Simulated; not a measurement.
# A series in volume per atom on LiIn

Results calculated with an electronic-structure code, not measured. Periodic Kohn-Sham DFT of a crystal at fixed atoms; pressure and stress are positive in compression; the energy is the free energy less that of spherical unpolarised free atoms; site moments are those in the method's own spheres, positive along +z.

Cell of the first row (space group Fd-3m, No. 227):
```
LiIn
1.0
      0.0000     3.3237     3.3237
      3.3237     0.0000     3.3237
      3.3237     3.3237     0.0000
Li In
2 2
Direct
  0.00000 0.00000 0.00000
  0.25000 0.25000 0.25000
  0.50000 0.50000 0.50000
  0.75000 0.75000 0.75000
```

Settings of every row: method all-electron PAW; functional PBEsol; relativity scalar; k mesh 9x9x9; filling fermi-dirac; smearing width 0.03 eV; nucleus gaussian.

Atom start moment: 0 on all atoms.

```csv
row,volume per atom (Å³),pressure (GPa)
1,18.359,2.588
2,19.14,?
3,19.531,-0.118
4,19.726,-0.484
5,20.312,-1.46
```

Question: what pressure should row 2 give?

Worked fit of pressure. Take u = (V_r/V)^(2/3) − 1 with V_r = 19.628 Å³ an atom, which is twice the finite (Eulerian) strain; such expansions in the strain, on which the Birch-Murnaghan equation of state is built, carry the rest volume and the bulk modulus. The shown rows have u = 0.04557, 0.00331, -0.00331, -0.02258. Least squares give pressure = −0.303 + 55.283 × u + 178.99 × u² GPa; a straight line predicts inner rows, each left out in turn, worse (root mean square 0.12 against 2.4e-05 GPa). All shown rows lie on it to the printed digit. The pressure vanishes at u = 0.0054, or V = 19.47 Å³ an atom, and there the bulk modulus at fixed shape and fractions is B = −V dP/dV = (2/3)(1 + u) dP/du = 38.3 GPa. The withheld row has u = 0.01693, so the fit gives −0.303 + 55.283 × (0.01693) + 178.99 × (0.01693)² = 0.684 GPa.

The calculation gave 0.675 GPa. The fit lies 0.009 GPa (1.3 % of the value, 0.22 % of the column's range) above it; its largest miss of a shown row is 0.000 GPa.

Timing: 5 timed runs behind this (inputs of 4 atoms) took 6.9 to 14 s of wall time each (median 7.6 s), on one thread of Arm Neoverse V1. Launch command: `dft run input.yaml --threads 1 --pin off --max-ram 4096MiB --backend cpu --events-out ev --progress --plain --runs-dir out`. The hosts were shared with other jobs. The program was a development build.
